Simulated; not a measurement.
# BaF2: under pressure, part 2 of 2

Aim: for BaF2, follow cell and modes under pressure.

DFT PBE, scalar-relativistic, plane waves, PAW. Earlier steps stand in the parts before.

**5. Phonons at Γ at 1 GPa**

Input file input.yaml:

```yaml
crystal:
  lattice:
    - [0.0, 3.1049090439, 3.1049090439]
    - [3.1049090439, 0.0, 3.1049090439]
    - [3.1049090439, 3.1049090439, 0.0]
  atoms:
    - { symbol: Ba, position: [0.0, 0.0, 0.0] }
    - { symbol: F, position: [0.25, 0.25, 0.25] }
    - { symbol: F, position: [0.75, 0.75, 0.75] }
basis:
  ecutwfc: 420
kpoints:
  mp_grid: { grid: [6, 6, 6] }
hamiltonian:
  xc: pbe
scf:
  occupations: { method: fixed }
output:
  eigenvalues: true
phonons:
  method: dfpt
  dielectric: true
  rigid_motions: translations
  eigenvectors: true
```

Started as:

```console
$ dft run input.yaml --threads 1 --pin off --max-ram 1228MiB --backend cpu --events-out ev --progress --plain --runs-dir out
```

Output:

```text
Warning: RAYON_NUM_THREADS=1 ignored (pool sized by the plan → 1); use --threads N
Engine: dft, aarch64-unknown-linux-gnu
Pseudopotentials: kind: paw
Pseudopotential: Ba, paw, valence charge 10, recommended cutoff 420 eV (normal), Ba.paw
Pseudopotential: F, paw, valence charge 7, recommended cutoff 420 eV (normal), F.paw
Functional definition: PBE
  parameter kappa = 0.804
  parameter beta = 0.06672455060314922
  exchange = pbe_x(kappa = kappa, mu = beta*pi^2/3)
  correlation = pbe_c(beta = beta)
Crystal: 3 atoms, lattice volume = 59.866 Å³
Basis set: ecut = 420 eV, 1211 PW (Γ), exchange–correlation on 60×60×60 points (8 copies of the dense FFT grid, shifted against one another)
Bands: 16, of which v1, the nominal top of the filled ones, is band 12 counted from 1 (11 counted from 0)
Symmetry: 48 space group operations
k-points: 46 of 216 (irreducible under 4 space group operations, time reversal used)
Non-local potential: Ba, projectors of the file, l = 0: 3, l = 1: 2, l = 2: 2, l = 3: 2
Non-local potential: F, projectors of the file, l = 0: 2, l = 1: 2, l = 2: 1
PAW form: soft (Blöchl's): semilocal exchange-correlation on the pseudo side does not see the compensation charge
PAW one-centre angular grid: Ba, 194 points (default); XC on 64 Gauss nodes
PAW one-centre angular grid: F, 110 points (default); XC on 64 Gauss nodes
Initial density: superposition of atomic densities (neutral atoms: chi_scale 0, normalization atom), corrected by the library's trained network
Initial wavefunctions: pseudopotential atomic-orbital guess
Functional: x = pbe(κ = 0.804, μ = 0.2195149727645171), c = pbe(β = 0.06672455060314922)
SCF iter   1: F=—  HF=-7572.405822 eV  |F-HF|=—  |Δ(HF+E_count)|=         —  Δρ=6.62e-4  dr2=2.28e-4  ethr=1.77e-3  ⟨swp⟩=5.0  Hψ=3871  notcnv=0  defer=71
preconditioner: auto → none  [insulator: Δε(μ)=6.822 eV  Ē_g=16.718 eV  n_scr=14 (ndim 8)  ℏωp=23.5 eV  f_vac=0.138  ε∞_Penn≈3.0]
SCF iter   2: F=—  HF=-7572.406373 eV  |F-HF|=—  |Δ(HF+E_count)|=   5.51e-4  Δρ=9.69e-4  dr2=3.79e-4  ethr=9.49e-7  ⟨swp⟩=2.3  Hψ=1767  notcnv=0  defer=85
SCF iter   3: F=—  HF=-7572.406328 eV  |F-HF|=—  |Δ(HF+E_count)|=   4.59e-5  Δρ=2.52e-4  dr2=2.61e-5  ethr=9.49e-7  ⟨swp⟩=2.0  Hψ=1062  notcnv=0  defer=76
SCF iter   4: F=—  HF=-7572.406404 eV  |F-HF|=—  |Δ(HF+E_count)|=   7.67e-5  Δρ=1.48e-4  dr2=1.13e-5  ethr=1.09e-7  ⟨swp⟩=2.0  Hψ=1268  notcnv=0  defer=81
SCF iter   5: F=—  HF=-7572.406403 eV  |F-HF|=—  |Δ(HF+E_count)|=   1.06e-6  Δρ=6.10e-5  dr2=1.80e-6  ethr=4.72e-8  ⟨swp⟩=2.6  Hψ=969  notcnv=0  defer=42
SCF iter   6: F=—  HF=-7572.406403 eV  |F-HF|=—  |Δ(HF+E_count)|=   5.27e-7  Δρ=2.49e-5  dr2=3.23e-7  ethr=7.52e-9  ⟨swp⟩=2.2  Hψ=924  notcnv=0  defer=27
SCF iter   7: F=—  HF=-7572.406403 eV  |F-HF|=—  |Δ(HF+E_count)|=   7.90e-8  Δρ=6.48e-6  dr2=2.26e-8  ethr=1.34e-9  ⟨swp⟩=2.0  Hψ=1012  notcnv=0  defer=27
SCF iter   8: F=—  HF=-7572.406403 eV  |F-HF|=—  |Δ(HF+E_count)|=   6.32e-9  Δρ=1.29e-6  dr2=8.80e-10  ethr=9.43e-11  ⟨swp⟩=2.0  Hψ=1011  notcnv=0  defer=27
SCF iter   9: F=-7572.406403 eV  HF=-7572.406403 eV  |F-HF|=1.46e-11  |Δ(HF+E_count)|=  2.49e-10  Δρ=2.07e-7  dr2=2.07e-11  ethr=1.00e-12  ⟨swp⟩=8.2  Hψ=5884  notcnv=0
SCF 1 converged in 9 iterations: F = -7572.406403 eV  dr2 = 2.07e-11
NSCF: frozen V_eff on 2 k-points
DFPT response loops at Γ: preconditioner auto → none (the input reference at scf.mixing.eps_inf says where Resta's filter doesn't serve); β = 0.50; Broyden in place of MSR1
SCF converged after 9 iterations
Free energy (F): -7572.406403 eV
Harris-Foulkes:  -7572.406403 eV  (|F-HF|=1.46e-11)
Internal energy: -7572.406403 eV  (E = F + TS)
E sigma→0 (E₀):  -7572.406403 eV
Fermi energy:    3.066540 eV
--- Per-component energies (eV) ---
  E_band       = -102.678735
  E_kinetic    = 583.651934
  E_local      = -1553.359101  (includes V_loc(G=0)·N_el)
  E_nonlocal   = 203.513872
  E_hartree    = 587.130019
  E_xc         = -330.077511
  E_vxc        = -343.170290  (∫ρ·V_xc dr)
  E_paw        = -5626.580617  (= ΣΔE_a)
  E_vpaw       = -167.579129  (= ΣTr[D̂ρ^β])
  E_aug_tail   = 0.004133  (compensation charges beyond the density's cutoff)
  E_ewald      = -1436.689132
  E_smearing   = -0.000000  (= −TS)
  E_closure    = 0.000000  (closes the sum)
  Σ components = -7572.406403   (vs F -7572.406403, Δ=0.00e0)
--- Band table (eV; the first three rows and the last of 46) ---
  k-point 0: bands = ["-19.9046", "-15.8380", "-15.7779", "-4.7471", "-4.7471", "-4.7471", "1.6244", "1.6244", "1.6244", "2.9928", "2.9928", "2.9928", "9.8951", "12.3384", "12.3384", "14.5062"]
  k-point 1: bands = ["-19.8543", "-15.8667", "-15.8368", "-4.7949", "-4.7881", "-4.7881", "1.7340", "1.7340", "1.8954", "2.8215", "2.9604", "2.9604", "10.4867", "12.3113", "12.3113", "14.1678"]
  k-point 2: bands = ["-19.7481", "-15.9967", "-15.8884", "-4.8770", "-4.8669", "-4.8669", "1.9362", "1.9362", "2.4345", "2.5583", "2.9166", "2.9166", "11.5627", "12.3054", "12.3054", "13.4240"]
  k-point 45: bands = ["-19.6358", "-16.0567", "-16.0152", "-5.0932", "-4.8749", "-4.8740", "1.9931", "2.3756", "2.4485", "2.7770", "2.8422", "2.9638", "10.8485", "12.7205", "12.8559", "13.2105"]
--- Phonons (Γ-DFPT): 2 representative perturbations + reference, on 46 of 216 k-points (Σ response iterations 7) ---
  k mesh reduced under 4 symmetry operations, with k and −k counted as one. Each operation leaves every solved perturbation unchanged. A smaller set is not considered because the run solves the response to a homogeneous field
  ASR residual: 1.909e-4 → 0.000e0 eV/Å²; symmetrization residual: 2.200e-7 eV/Å²
  ASR residual per site (eV/Å²): 2.77e-5 1.91e-4 1.91e-4
  Γ frequencies (cm⁻¹): 0.00 0.00 0.00 172.42 172.42 172.42 236.43 236.43 236.43
  ε∞ (high-frequency dielectric tensor):
        2.356451    -0.000000    -0.000000
        0.000000     2.356451     0.000000
        0.000000    -0.000000     2.356451
  ε⁰ (static dielectric tensor: ions relaxed, cell fixed):
        8.635028     0.000000    -0.000000
        0.000000     8.635028    -0.000000
       -0.000000    -0.000000     8.635028
  ε⁰ − ε∞ (ionic part):
        6.278577     0.000000    -0.000000
        0.000000     6.278577    -0.000000
       -0.000000    -0.000000     6.278577
  softest optical mode at Γ: 172.42 cm⁻¹; the repairs (sum rule, projections) moved no ω² at Γ by more than (1.66 cm⁻¹)²
  Born effective charges Z* (e; rows j = field, columns β = displacement):
    site 0:
         2.59972   -0.00000   -0.00000
         0.00000    2.59972   -0.00000
         0.00000    0.00000    2.59972
    site 1:
        -1.29986    0.00000    0.00000
         0.00000   -1.29986    0.00000
         0.00000   -0.00000   -1.29986
    site 2:
        -1.29986    0.00000    0.00000
         0.00000   -1.29986    0.00000
         0.00000   -0.00000   -1.29986
  Z* charge neutrality: 6.428e-6 e pre-enforcement
  k-mesh period / interband length: 26.3 Å / 0.92 Å = 28.66 at k = (0.0000, 0.0000, 0.0000), direct gap 6.902 eV — 14 or more, which is no proof of convergence
  optical modes at Γ without the LO–TO term, one row a degenerate level:
      ω (cm⁻¹)  modes    IR ((D/Å)²/amu)
        172.42      3            15.7172
        236.43      3             0.0000
  optical modes at Γ + LO–TO along q̂ = [1.0000, 0.0000, 0.0000]:
      ω (cm⁻¹)  modes    IR ((D/Å)²/amu)
        172.42      2            10.4781
        236.43      3             0.0000
        330.06      1             5.2391
  optical modes at Γ + LO–TO along q̂ = [0.0000, 1.0000, 0.0000]:
      ω (cm⁻¹)  modes    IR ((D/Å)²/amu)
        172.42      2            10.4781
        236.43      3             0.0000
        330.06      1             5.2391
  optical modes at Γ + LO–TO along q̂ = [0.0000, 0.0000, 1.0000]:
      ω (cm⁻¹)  modes    IR ((D/Å)²/amu)
        172.42      2            10.4781
        236.43      3             0.0000
        330.06      1             5.2391
```

It took 39 s on 1 thread of Arm Neoverse N1, shared host; peak memory 0.53 GiB.

Optical levels at the zone centre, without the three acoustic modes and without the macroscopic field of LO modes (i: imaginary):

| cm⁻¹ | meV | modes | IR intensity ((D/Å)²/amu) |
| --- | --- | --- | --- |
| 172 | 21.4 | 3 | 15.72 |
| 236 | 29.3 | 3 | 0.00 |

Born effective charges (e), diagonal parts, one row a distinct site:

| atom | Z*xx | Z*yy | Z*zz | mean |
| --- | --- | --- | --- | --- |
| Ba1 | 2.60 | 2.60 | 2.60 | 2.60 |
| F2 | -1.30 | -1.30 | -1.30 | -1.30 |

Each polar mode adds Δε = (4.92064×10⁷/V)·S/ν² along x (S its oscillator strength in e²/amu, ν in cm⁻¹, V = 59.87 Å³):

| ν (cm⁻¹) | S_xx | Δε |
| --- | --- | --- |
| 172.4 | 0.2271 | 6.28 |

The sum is 6.28; with ε∞,xx = 2.36 that makes 8.64, and the run's static tensor has 8.63.

For a wave vector along x the longitudinal modes lie at 330 cm⁻¹. The Lyddane–Sachs–Teller product Π(ν_LO/ν_TO)² = 3.66 matches ε0/ε∞ = 3.66.

**6. The pressures side by side**

– marks what wasn't computed in this session; modes, where two pressures or more have them, stand by rank, without the LO field. With fixed occupations a gap that closes under pressure can go unseen.

|  | 0 GPa | 1 GPa |
| --- | --- | --- |
| volume (Å³/atom) | 20.31 | 19.96 |
| gap on the mesh (eV) | 6.75 | 6.83 |
| ε∞, mean | – | 2.36 |
| ε0, mean | – | 8.6 |

**7. Outcome**

What follows sums up all 2 parts.

| quantity | value |
| --- | --- |
| optical modes at Γ (without the LO field) at 1 GPa | 172 to 236 cm⁻¹ |
| ε∞, principal values at 1 GPa | 2.36 |
| volume at 1 GPa | 0.983 of that at rest |
| step 3, run with starting moments, symmetry.detect false, xc revpbe, spin_polarized true, ecutwfc left out (against step 2) | refused |

All optical modes at Γ at 1 GPa are real, so no distortion that keeps the cell lowers the energy to second order; that says nothing of other wave vectors. At 1 GPa the volume is 1.7 % smaller. The gap on the mesh goes from 6.75 to 6.83 eV.

These are semilocal Kohn-Sham gaps, which aren't the measured quantity. Such gaps usually fall short of the measured ones.
